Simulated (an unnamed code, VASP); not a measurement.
**CuO (Tenorite) in VASP and in the unnamed code**

```
Cu O
1.0
     2.29679   -1.67842    0.00000
     2.29679    1.67842    0.00000
    -0.84299    0.00000    4.95615
Cu O
2 2
Direct
  0.49680 0.00320 0.50000
  0.00320 0.49680 0.00000
  0.40560 0.57140 0.75370
  0.57140 0.40560 0.25370
```

Change from the starting cell: volume scaled by 0.94.

Alike in both runs: task single point; functional PBE; k mesh 10 × 10 × 5; occupations fermi-dirac, width 0.05 eV; no spin polarisation.

|  | VASP | unnamed code |
| --- | --- | --- |
| version | VASP 6.6.1 | unnamed code |
| potentials or method | VASP PAW PBE potentials, release 64 (Cu, O) | unnamed-code PAW |
| plane-wave cutoff (eV) | 520 | 420 |
| valence electrons in the cell | 34 | 50 |

The unnamed code gave:

```
gap on the k mesh at the Fermi level (eV)       : none
pressure (GPa)                                  : 19.0
largest component of the traceless stress (GPa) : 3.65
rms of the force components (eV/Å)              : 0.523
```

Estimate VASP's values.

gap on the k mesh at the Fermi level (eV): none; pressure (GPa): 19.9; largest component of the traceless stress (GPa): 3.78; rms of the force components (eV/Å): 0.541.

Atom by atom the forces differ by 0.028 eV/Å (rms over components). A gap of «none» marks a metal or a gap that the smearing closes. The two sets of potentials don't hold the same shells in valence.

Caveats: the run has no spin polarisation; semilocal functionals often make such compounds metallic where correlation or magnetic order opens a gap, which also shifts bond lengths; the pressure holds a Pulay correction of +0.8 GPa for the finite cutoff (unnamed code).

How long it took:

|  | VASP | unnamed code |
| --- | --- | --- |
| wall time | not given | 8.4 s |
| run on | 1 core | 1 thread |
| processor | Intel Xeon Platinum 8488C (Sapphire Rapids) | Intel Xeon at 2.3 GHz |
| launch command | `mpirun -np 1 vasp_std > vasp.out` | `dft run input.yaml --threads 1 --pin off --max-ram 3584MiB --backend cpu --events-out ev --progress --plain --runs-dir out` |

Each time is that of a single run on a shared host, so it is rough. A time includes anything else that the run computed. The unnamed code was a development build.
